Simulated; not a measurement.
# CaF2: energy along a strain

CaF2, P4/mmm, a = 3.697 Å, c = 2.979 Å. This isn't the usual stable structure of the compound. The program: r2SCAN, PAW, 500 eV, Γ-centred 6×6×8 mesh on 3 atoms, Gaussian smearing 0.05 eV; no spin polarisation. Cell vectors (Å): 3.697 0.000 0.000; 0.000 3.697 0.000; 0.000 0.000 2.979. The cell is strained by x per cent times the pattern (0 0 1 0 0 0) in the order xx yy zz yz xz xy (engineering shears), with fractional coordinates held. y is the free energy over the start, V0 = 13.575 Å³/atom.

```tsv
x (%)	y (meV/atom)
-6.00	?
-4.50	21.36
-3.00	9.33
-1.50	2.31
0.00	0.00
1.50	2.13
3.00	8.45
4.50	18.73
5.25	25.29
6.00	32.75
```

Q: Fit y = c2 x² + c3 x³ to the other rows, get the stiffness along the pattern, and predict the missing energy.

A: Least squares on the rows shown. y = 0.99144 x² − 0.013937 x³. The clamped-ion stiffness p·C·p = 2 × 9.914 eV × 160.2 / 13.575 Å³ = 234 GPa, which is C33 in these axes. At x = -6.00 the fit asked for gives 38.70 meV/atom. The run gave 38.73 meV/atom, so the fit is 0.03 meV/atom too low, within the rms miss on the fitted rows (0.06 meV/atom).

Cost: 10 runs of about 1.5 core-minutes in all, on Intel Xeon Processor @ 2.50GHz (Skylake/Cascade Lake) (shared hosts).